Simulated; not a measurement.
RbNbO3: reading a single point

```
CELL_PARAMETERS angstrom
-4.03353 0.00000 0.00000
0.00000 -2.94179 2.96283
0.00000 2.94179 2.96283
ATOMIC_POSITIONS crystal
Rb 0.00000 0.00000 0.00000
Nb 0.50000 0.52060 0.52060
O 0.00000 0.46440 0.46440
O 0.50000 0.96320 0.49060
O 0.50000 0.49060 0.96320
```

Method: PBE, spin-orbit coupling; PAW, plane waves to 420 eV, 5×5×5 Γ-centred mesh, fermi-dirac occupations (width 0.1 eV), atoms fixed.

The state carries no moments; the state need not be the lowest.

**Electronic structure.** The gap is 2.36 eV, indirect (the least direct gap found is 3.12 eV).
**Charges.** Bader charges in e: Rb +0.82, Nb +2.67, O -1.20 to -1.14. In the mean Nb gives up most and O takes most.
**Formation energy.** -2.44 eV an atom against the elements' usual phases (free molecules for gases, crystals otherwise, with no correction for O₂ or N₂), so it is bound against them; other compounds may still compete. Relaxing would lower it.
**Forces.** The largest is on O3: 0.45 eV/Å, components (0.00, 0.00, 0.45). It makes 81° with the line to a nearest neighbour, Nb2 at 2.04 Å.
**Band edges.** Within 0.7 eV of the edges, the states project mainly on O p (96 %) below the gap and on Nb d (79 %) and O p (17 %) above it.
**Stress.** The pressure is 0.6 GPa (compression positive), so with the atoms held at these fractions the cell would first expand. The principal stresses -2.6, 1.9, 2.3 GPa differ, so its shape would change too.

Origin: a database entry at a rescaled volume. Caveats: the SCF threshold is loose for a stress.

Cost: the run behind this (5 atoms in its input) took 2.1 min of wall time on 2 threads (processor not recorded). The program was a development build.
